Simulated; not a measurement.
**Na2Au**

**What was measured.** From “Na-Au intermetallic compounds formed under high pressure at room temperature”, 2011, arxiv:1107.1193, for a bulk crystal of Na2Au: lattice constant a 7.415 ± 0.005 Å; lattice constant c 5.522 ± 0.005 Å.

The results are compared with them further down.

Method: PBE, scalar-relativistic; no spin polarisation; PAW, 420 eV, Γ-centred 6×6×6 mesh, 0.05 eV Gaussian smearing; PAW files: the program's generated set soft_2.

```
Na Au
1.0
    -3.71492    3.71492    2.81165
     3.71492   -3.71492    2.81165
     3.71492    3.71492   -2.81165
Na Au
4 2
Cartesian
  4.9970 1.2821 0.0000
  2.4328 1.2821 2.8117
  -1.2821 2.4328 2.8117
  1.2821 2.4328 0.0000
  0.0000 0.0000 4.2175
  0.0000 0.0000 1.4058
```

The chain of runs began from a cell as deposited in COD, expanded in volume.

The geometry was relaxed with PBE and stays fixed; the gap of the first row includes a band path, the others are on their meshes. A negative pressure means that the level wants a smaller cell.

```
                       level         k-mesh  gap (eV)  P (GPa)  rough cost (core-min)
                         PBE          6×6×6     metal      0.0                      –
PBE with spin–orbit coupling          6×6×6     metal     -0.3                    2.3
                      r²SCAN  6×6×6, 500 eV     metal     -1.0                    0.6
                      PBEsol          6×6×6     metal     -1.4                   0.22
                       HSE06          6×6×6     metal     -0.3                      5
```

Question: And under LDA (6×6×6): gap, pressure?

Answer: Gap zero (metallic), pressure -3.0 GPa; cost roughly 13 core-seconds.

**Reading the ladder.**

To first order a pressure P at this geometry moves the equilibrium volume by ΔV/V ≈ P/B0, with B0 = 24 GPa from PBE's equation of state: PBE with spin–orbit coupling −0.30/23.5 = −1.3 %, about 25.5 Å³/atom; r²SCAN −1.03/23.5 = −4.4 %, about 24.7 Å³/atom; PBEsol −1.36/23.5 = −5.8 %, about 24.4 Å³/atom; HSE06 −0.29/23.5 = −1.3 %, about 25.5 Å³/atom (from 25.87). These are estimates, not relaxations.

The pressures rise from LDA over PBEsol to PBE. The gradient terms favour an uneven density and so weaken the binding; PBEsol's are smaller than PBE's, and LDA has none.

**Against experiment.** A measured lattice constant a of Na2Au is 7.415 Å (quoted in “Na-Au intermetallic compounds formed under high pressure at room temperature”, 2011, arxiv:1107.1193); the calculated 7.430 Å misses it by +0.2 %. Against the measured lattice constant c of Na2Au, 5.522 Å (quoted in “Na-Au intermetallic compounds formed under high pressure at room temperature”, 2011, arxiv:1107.1193), the calculated 5.623 Å is off by +1.8 %. The calculation is for a static lattice, without zero-point motion or thermal expansion.

The hybrid's pressure is less tightly converged. Pressures are a third of the stress tensor's trace; costs are rough, on shared cores (Arm Neoverse V2).

Na2Au is metallic at every level, as electron counting suggests: gold's relativistically stabilised 6s shell can take up one electron to approach a closed-shell auride, but two sodium atoms supply more than that. The remaining electrons occupy delocalised states, and strong charge transfer need not open a gap.

PBE's error in the cell is markedly anisotropic: a is nearly right, while c is too long by 1.8 %. The gold atoms form straight chains along c, with neighbours half a lattice constant apart, so the excess goes directly into the Au–Au contacts. This suggests that PBE underbinds gold to gold, as it does in the elemental metal, more than it misjudges the sodium framework.

Spin–orbit coupling and HSE06 each shift the estimated volume towards the measured one, whereas r²SCAN and PBEsol carry it below. The spin–orbit contraction probably reflects a change in gold's 5d contribution to bonding. Since the pressures are averaged over directions, they don't show whether any of these levels would correct the chain spacing itself.
